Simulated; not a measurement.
Runs of the program on PtSe2 (Sudovikovite). It takes space group P-3m1 (No. 164, trigonal). The conventional cell has a = 3.724 Å, b = 3.724 Å, c = 5.062 Å, α = 90.00°, β = 90.00°, γ = 120.00°. Pt (site symmetry -3m) is surrounded by 6 Se at 2.49 Å. Se (site symmetry 3m) is surrounded by 3 Pt at 2.49 Å.

```csv
task,level,potentials or basis,spin,U,cell,k mesh,cutoff (eV),smearing,start of the occupations,double counting,hubbard projectors,search for lower states,empty bands summed for spectra up to,basis error allowed,other keys,mesh quality,gap on the mesh (eV),pressure (GPa),moment (μB),largest force (eV/Å)
atomic charges,PBE+D3(BJ)+U,"all-electron LAPW, scalar-relativistic",off,Pt d U = 5.3 eV,"atoms moved at random, drawn with an rms of 0.15 Å",8 × 8 × 5,321,gaussian 0.025 eV,auto,fll,ortho-atomic,-,-,0.002 eV/atom,-,not flagged,none,6.1,-,1.50
atomic charges,PBE+D4+U,"all-electron LAPW, relativistic spinors","non-collinear, ferromagnetic start, SOC",Pt d U = 5 eV,volume scaled by 1.08,6 × 6 × 4,297,gaussian 0.025 eV,auto,fll,atomic,-,-,0.001 eV/atom,-,coarse,none,-6.4,0.00,0.36
projected density of states,PBEsol+D3(BJ)+U,"all-electron LAPW, inner shells corrected to Dirac's equation",off,Pt d U = 5 eV,as given,8 × 8 × 5,342,fermi-dirac 0.05 eV,auto,fll,ortho-atomic,-,-,0.0005 eV/atom,-,not flagged,-,-0.9,-,0.48
density of states,PBE+D3(BJ)+U,"all-electron LAPW, scalar-relativistic",off,Pt d U = 3 eV,volume scaled by 1.08,-,297,fermi-dirac 0.025 eV,auto,fll,ortho-atomic,-,-,0.001 eV/atom,-,not flagged,none,-5.2,-,0.18
single point,PBE,"all-electron LAPW, scalar-relativistic",off,-,as given,4 × 4 × 2,279,fermi-dirac 0.04 eV,-,-,-,-,-,0.003 eV/atom,-,coarse,none,7.0,-,(c)
atomic charges,RPBE+D4,"all-electron LAPW, relativistic spinors","non-collinear, ferromagnetic start, SOC",-,as given,6 × 6 × 4,317,fermi-dirac 0.05 eV,-,-,-,-,-,0.001 eV/atom,-,coarse,none,1.9,0.00,0.71
band structure,rPW86-PBE+D4,"all-electron LAPW, point nuclei","non-collinear, random start, SOC",-,as given,6 × 6 × 4,317,fermi-dirac 0.05 eV,-,-,-,off,-,0.001 eV/atom,-,coarse,-,(b),0.00,1.16
atomic charges,PBEsol+U,"all-electron LAPW, relativistic spinors","SOC, no magnetisation",Pt d U = 8 eV,volume scaled by 0.88,-,326,methfessel-paxton 0.01 eV,auto,amf,atomic,-,-,0.002 eV/atom,-,not flagged,none,(a),-,2.42
single point,RPBE+U,"all-electron LAPW, point nuclei","SOC, no magnetisation",Pt d U = 6 eV,as given,6 × 6 × 4,342,methfessel-paxton 0.1 eV,auto,amf,ortho-atomic,-,-,0.0005 eV/atom,-,coarse,none,11.1,-,0.79
optical spectrum,LDA+U,"all-electron LAPW, scalar-relativistic",off,Pt d U = 6 eV,as given,8 × 8 × 5,317,fermi-dirac 0.025 eV,auto,fll,ortho-atomic,-,10 eV,0.001 eV/atom,scf.occupations.method = fermi_dirac; scf.occupations.width = 0.025,not flagged,none,-,-,-
single point,r2SCAN+D4+U,"all-electron LAPW, scalar-relativistic",off,Pt d U = 1 eV,as given,-,317,gaussian 0.1 eV,auto,fll,ortho-atomic,-,-,0.001 eV/atom,-,not flagged,none,3.7,-,0.40
```

Fill in the values left out.

(a) 27.3; (b) 10.3; (c) 0.63.

Caveats: some runs use coarse meshes; U is the effective U less J, on atomic orbitals that reach past the spheres (some runs); U without spin polarisation on a metal has little footing (some runs); pairwise dispersion overbinds metals, which lowers pressure and volume (some runs); the k mesh is thin for a metal, which can move the energy by tens of meV per atom (some runs); the starting moments weren't kept (some runs); spin-orbit coupling is left out, which moves the levels of the heavy elements (some runs); forces of over 1 eV/Å show positions far from the minimum, so gaps and moduli don't describe the material at rest (some runs).

A k mesh can miss the band edges, and rows without SOC leave out spin-orbit coupling on Pt, Se.

A gap of «none» marks a metal or a gap under the smearing width.

The runs don't all hold the same shells in valence.

Time and hardware: 11 timed runs behind this (inputs of 3 atoms) needed 8.4 s to 12 min of wall time each (median 68 s), on 2 threads of various Arm Neoverse and Intel Xeon processors. Among them: PBE single point, 8.4 s; r2SCAN+D4+U single point, 23 s; RPBE+U single point with spin-orbit coupling, 2.9 min; rPW86-PBE+D4 band structure with spin-orbit coupling, 12 min. Launch command: `dft run input.yaml --threads 2 --pin off --max-ram 6144MiB --backend cpu --events-out ev --progress --plain --runs-dir out`. This isn't a like-for-like benchmark. The hosts were shared, and the program was a development build.
